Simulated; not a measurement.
A crystal relaxed with r2SCAN in a PAW code has space group P-3m1 (No. 164) and a = 3.279 Å, c = 5.428 Å.

```csv
atom,site,x,y,z
Xx,2d,0.6667,0.3333,0.3841
Zr,1a,0.0000,0.0000,0.0000
N,2d,0.6667,0.3333,0.7769
```

r2SCAN gives an indirect gap of 2.12 eV, from Γ to L; the least direct gap is 2.80 eV at L. HSE06 gives an indirect gap of 2.77 eV, from Γ to L; the least direct gap is 3.54 eV at L. PBE gives an indirect gap of 1.74 eV, from Γ to L; the least direct gap is 2.41 eV at L. Meshes: r2SCAN 12×12×6, HSE06 6×6×4, PBE 12×12×6. r2SCAN's ε∞ is 7.7 along x and y, 5.0 along z.

**Question.** Which element is Xx?
A. Li
B. Cu
C. K
D. Rb

**Answer.** A. Xx is Li: Li2ZrN2 (P-3m1) from a database of computed structures. Li has 4 N at 2.09–2.13 Å; Zr has 6 N at 2.25 Å; N has 4 Li at 2.09–2.13 Å and 3 Zr at 2.25 Å.

No spin polarisation and no zero-point or thermal motion.

The runs are scalar-relativistic, without spin-orbit coupling.

The meshes of the hybrids are coarse, so their gaps aren't converged to the digits shown.

Cost: 8 timed runs behind this (inputs of 5 atoms) took 0.72 to 26 s of wall time each (median 4 s), on 4 threads of AMD EPYC 9R45 (Zen 5). For example: PBE band structure, 0.82 s; HSE06 single point, 21 s. The times give a sense of scale, and aren't a controlled comparison. The hosts were shared, and the program was a development build.
